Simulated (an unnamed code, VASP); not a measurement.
**HgS: VASP beside the unnamed code**

```
Hg S
1.0
     0.00000    2.92585    2.92585
     2.92585    0.00000    2.92585
     2.92585    2.92585    0.00000
Hg S
1 1
Direct
  0.00000 0.00000 0.00000
  0.25000 0.25000 0.25000
```

Measurements of this composition are mostly on another form, of space group No. 152.

Alike in both runs: task single point; functional LDA; k mesh 8 × 8 × 8; occupations gaussian, width 0.05 eV; no spin polarisation.

|  | VASP | unnamed code |
| --- | --- | --- |
| version | VASP 6.6.1 | unnamed code |
| potentials or method | VASP PAW LDA potentials, release 54 (Hg, S) | unnamed-code PAW |
| plane-wave cutoff (eV) | 520 | 420 |
| valence electrons in the cell | 18 | 26 |

```csv
,VASP,unnamed code,unnamed code less VASP
gap on the k mesh at the Fermi level (eV),none,none,-
pressure (GPa),-0.6,-1.3,-0.74
```

A gap of «none» marks a metal or a gap that the smearing closes. The two sets of potentials don't hold the same shells in valence.

Caveats: the PAW data sets come from PBE, with cores solved anew for the run's functional, which leaves a small shift of forces and pressure (unnamed code). Spin-orbit coupling is left out, which matters for the levels of Hg.

Time and hardware:

- unnamed code: 0.94 s of wall time on 2 threads of an AMD EPYC 7R13 (Zen 3), started by `dft run input.yaml --threads 2 --pin off --max-ram 5632MiB --backend cpu --events-out ev --progress --plain --runs-dir out`.

Each time is that of a single run on a host shared with other jobs, which can slow it. A run may also have computed things that aren't shown. The unnamed code was a development build.
